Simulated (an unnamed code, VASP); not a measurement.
# InGaP2 (Ga0.51In0.49P, zinc blende alloy lattice matched to GaAs): VASP beside the unnamed code, part 3 of 3

Aim: how closely do two programs agree when they are given the same cell, functional and k mesh? The cell is invented: As first built, before any earlier steps moved the atoms or strained the cell (in the runner's words): 1x2x2 conventional cells of the GaP type (32 atoms: 16 P, 8 Ga, 8 In); Ga/In share their sites, the best of 600 random draws by like-pair counts in two shells; start lattice by linear mixing of the end members' cells; atoms moved at random by 0.02 A. It may not be a known or stable phase. Of the first pair: The structure shown is the end of the unnamed-code relaxation below.

VASP 6.6.1 and the unnamed code.

So far, gap on the k-mesh: step 4 (comparison, PBE) 1.58; step 7 (PBE with D3(BJ), cell volume -3.3 %, disp D3(BJ)) 1.65.

**9. VASP: single point, PBE, start cell, pair 3**

Level of this step: PBE; plane waves and PAW (P, Ga_d, In_d); invented cell (VASP).

The same cell, functional, mesh and smearing now go to VASP, with its own data sets.

Contents of INCAR:

```
SYSTEM = InGaP2
PREC = Accurate
ENCUT = 400
EDIFF = 1E-06
NELM = 120
ISMEAR = -1
SIGMA = 0.01
LREAL = Auto
ALGO = Normal
GGA = PE
NBANDS = 168
LORBIT = 11
LWAVE = .FALSE.
LCHARG = .FALSE.
ISIF = 2
ISYM = 0
LASPH = .TRUE.
GGA_COMPAT = .FALSE.
EFERMI = MIDGAP
KPAR = 4
```

Contents of POSCAR:

```
InGaP2
1.0
    5.6516400000      0.0000000000      0.0000000000
    0.0000000000     11.3032900000      0.0000000000
    0.0000000000      0.0000000000     11.3032900000
P Ga In
16 8 8
Direct
    0.2405673397      0.1260694895      0.3745635120
    0.2446723429      0.3762267446      0.1249105349
    0.7604341395      0.1210709448      0.1235834876
    0.7501716316      0.3743157966      0.3761471218
    0.2531477589      0.1258483150      0.8751168907
    0.2475387675      0.3753243525      0.6265786333
    0.7504370413      0.1212921194      0.6279941504
    0.7482429879      0.3765629299      0.8741171818
    0.2538378241      0.6244288167      0.3776511087
    0.2546340531      0.8738694663      0.1198412144
    0.7512332703      0.6232610152      0.1267507071
    0.7513571282      0.8743472033      0.3733337816
    0.2470079481      0.6276137302      0.8767093475
    0.2492550835      0.8755769338      0.6266405622
    0.7493577086      0.6218101102      0.6279499155
    0.7488799711      0.8739313952      0.8750638089
    0.9966310664      0.9980899366      0.0004069612
    0.9975157653      0.2507676968      0.2507323089
    0.0070422037      0.2495468134      0.7501798149
    0.4981208994      0.0021409696      0.7508875734
    0.5014119795      0.2533775564      0.5005356847
    0.0010262508      0.4977134976      0.9969398290
    0.4982447573      0.5002083464      0.2480959084
    0.4966876871      0.7513830044      0.9990277167
    0.4979970416      0.9994258309      0.2480959084
    0.5031282955      0.2525724811      0.0018844071
    0.0055382155      0.9965505618      0.5016504044
    0.9996213488      0.7524888771      0.2489009837
    0.0029725885      0.5032074732      0.5011461265
    0.0006015953      0.7497905477      0.7510202782
    0.4995187238      0.4980319889      0.7511972178
    0.5061008840      0.7508079506      0.5020219777
```

Contents of KPOINTS:

```
Points of the shifted mesh
12
Reciprocal
 0.0000000000  0.2500000000  0.2500000000 1
 0.0000000000  0.2500000000  0.7500000000 1
 0.0000000000  0.7500000000  0.2500000000 1
 0.0000000000  0.7500000000  0.7500000000 1
 0.3333333333  0.2500000000  0.2500000000 1
 0.3333333333  0.2500000000  0.7500000000 1
 0.3333333333  0.7500000000  0.2500000000 1
 0.3333333333  0.7500000000  0.7500000000 1
 0.6666666667  0.2500000000  0.2500000000 1
 0.6666666667  0.2500000000  0.7500000000 1
 0.6666666667  0.7500000000  0.2500000000 1
 0.6666666667  0.7500000000  0.7500000000 1
```

Potentials, in the order of the species: P, Ga_d and In_d (PBE family, release 64).

The run is started by

```console
mpirun -np 4 vasp_std
```

Numbers of over 12 decimals in the logs are rounded to 6 here.

Output:

```text
[... set-up lines as in an earlier step ...]
 entering main loop
       N       E                     dE             d eps       ncg     rms          rms(c)
DAV:   1     0.330546185357E+04    0.33055E+04   -0.10216E+05  4128   0.194E+03
DAV:   2     0.632870258717E+03   -0.26726E+04   -0.26022E+04  4088   0.579E+02
DAV:   3    -0.491741771369E+02   -0.68204E+03   -0.64048E+03  4688   0.247E+02
DAV:   4    -0.136945993136E+03   -0.87772E+02   -0.85367E+02  5016   0.805E+01
[...]
DAV:  15    -0.137603565881E+03   -0.13058E-05   -0.10515E-04  5464   0.117E-01    0.482E-02
DAV:  16    -0.137603576129E+03   -0.10249E-04   -0.13126E-04  5784   0.337E-02    0.115E-02
DAV:  17    -0.137603575667E+03    0.46230E-06   -0.48908E-06  3496   0.314E-02
   1 F= -.13760358E+03 E0= -.13760358E+03  d E =0.000000E+00
```

From OUTCAR (step 9):

```text
  Total       18.4261651     18.1962328     18.6043386      0.0023360     -1.1073991     -1.0249370
  in kB       40.8847467     40.3745632     41.2800854      0.0051831     -2.4571434     -2.2741732
  external PRESSURE =      40.8464651 kB  Pullay stress =       0.0000000 kB

 POSITION                                       TOTAL-FORCE (eV/Angst)
 -----------------------------------------------------------------------------------
      1.35960      1.42500      4.23380         0.609377      1.510576     -0.047505
      1.38280      4.25260      1.41190        -0.639130      0.658122      0.851248
      4.29770      1.36850      1.39690         1.032746      0.469184      0.134621
      4.23970      4.23100      4.25170        -0.771648     -0.505918     -0.867662
      1.43070      1.42250      9.89170        -0.899919     -0.824860     -0.543141
      1.39900      4.24240      7.08240         0.057674     -1.632621     -0.176947
      4.24120      1.37100      7.09840        -0.711981      1.143835      0.454366
      4.22880      4.25640      9.88040         2.007462     -0.370098      0.115935
      1.43460      7.05810      4.26870         0.755741     -0.339154     -1.237778
      1.43910      9.87760      1.35460        -0.303532      0.080194     -1.165771
      4.24570      7.04490      1.43270        -0.863380     -0.690118     -1.129857
      4.24640      9.88300      4.21990        -0.146100      0.272673      0.252720
      1.39600      7.09410      9.90970         0.354784     -0.463095      1.462169
      1.40870      9.89690      7.08310         1.219382      0.476337      0.902476
[...]
-----------------------------------------------------------------------------------
    total drift:                               -0.003182     -0.000697     -0.008666

  FREE ENERGIE OF THE ION-ELECTRON SYSTEM (eV)
  ---------------------------------------------------
  free  energy   TOTEN  =      -137.6035756670 eV

  energy  without entropy=     -137.6035756670  energy(sigma->0) =     -137.60357567

[... 1 part as in an earlier step ...]

[... 2 further parts left out ...]
[key lines of the parts left out:]
E-fermi :   5.8273
```

The run ends at a pressure of 4.08 GPa, with forces up to 2.0 eV/Å.

**10. Comparison**

What differs besides the data sets and the points named for the pairs above, as far as they apply: the cutoff is 420 eV in the unnamed code and 400 eV in VASP (PREC = Accurate, projectors in real space). Total energies have different zeros and are not compared.

Forces on 8 of the 32 atoms, those with the largest forces and the largest differences (eV/Å; atoms numbered as in POSCAR):

| atom | unnamed code x, y, z | VASP x, y, z |
| --- | --- | --- |
| P1 | 0.611, 1.519, -0.047 | 0.609, 1.511, -0.048 |
| P6 | 0.057, -1.641, -0.177 | 0.058, -1.633, -0.177 |
| P8 | 2.018, -0.371, 0.115 | 2.007, -0.370, 0.116 |
| P9 | 0.761, -0.340, -1.246 | 0.756, -0.339, -1.238 |
| P11 | -0.868, -0.695, -1.135 | -0.863, -0.690, -1.130 |
| P13 | 0.357, -0.466, 1.471 | 0.355, -0.463, 1.462 |
| P14 | 1.228, 0.478, 0.910 | 1.219, 0.476, 0.902 |
| P16 | -0.948, 0.955, 0.776 | -0.943, 0.950, 0.771 |

The forces differ by 3.6 meV/Å r.m.s., which is 0.6 % of the r.m.s. force of 0.600 eV/Å (both taken over all components).

**11. What came out**

| Quantity | Value |
| --- | --- |
| difference in gap on the k mesh (single point, PBE, relaxed cell, pair 1) | 0.0039 eV |
| difference in gap on the k mesh (single point, PBE with D3(BJ), relaxed cell) | 0.0036 eV |
| r.m.s. force difference (single point, PBE, start cell, pair 3) | 0.59 % of the r.m.s. force |

**Reading.** The r.m.s. force difference is 0.59 % of the r.m.s. force (single point, PBE, start cell, pair 3), within the 3 % picked in this series as the mark of a large difference. 3 further pairs of this series are not shown here. How closely two codes agree says nothing of how well the functional describes the real material.

[Lines on the potential files, build, host, timing and source positions are cut from VASP's logs without a mark.]

[Logs are printed without paths, hosts, clocks, repeated set-up lines and the standing remarks that a program may print on its own settings, such as how far it seeks lower states.]

[Hosts, paths, dates, database ids (printed as entryN), source tags and the programs' standing remarks are cut or masked in the printed files.]

[VASP runs that did not converge can be left out without a line of their own.]
